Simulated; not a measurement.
Ti₃C₂ (P6_3/mmc)

Method: DFT PBE, scalar-relativistic, plane waves, PAW.

Cutoff 420 eV; k points 12×12×4 on the computed 10-atom cell (Γ-centred); Gaussian smearing, width 0.10 eV; no spin polarisation.

The structure is relaxed at this level of theory with its symmetry kept. Whether it is the stable form of this composition wasn't checked.

```
CELL_PARAMETERS angstrom
3.07244 0.00000 0.00000
-1.53622 2.66081 0.00000
0.00000 0.00000 15.15278
ATOMIC_POSITIONS crystal
Ti 0.33333 0.66667 0.84444
Ti 0.66667 0.33333 0.34444
Ti 0.66667 0.33333 0.15556
Ti 0.33333 0.66667 0.65556
Ti 0.00000 0.00000 0.00000
Ti 0.00000 0.00000 0.50000
C 0.66667 0.33333 0.91437
C 0.33333 0.66667 0.41437
C 0.66667 0.33333 0.58563
C 0.33333 0.66667 0.08563
```

**Question.** Formation energy from the elements' standard states (uncorrected)?

**Answer.** -0.704 eV/atom.

**Question.** Density of states at the Fermi level?

**Answer.** 2.52 states/eV per cell.

**Question.** Löwdin character within 0.5 eV of the Fermi level?

**Answer.** Ti 3d 90 %.

**Question.** Bader charges (e)?

**Answer.** Ti (4 in the cell) 1.09, Ti (2 in the cell) 1.64, C (4 in the cell) -1.91.

Cost: 1 run of about 2.9 core-minutes, on Arm Neoverse V2 (shared hosts).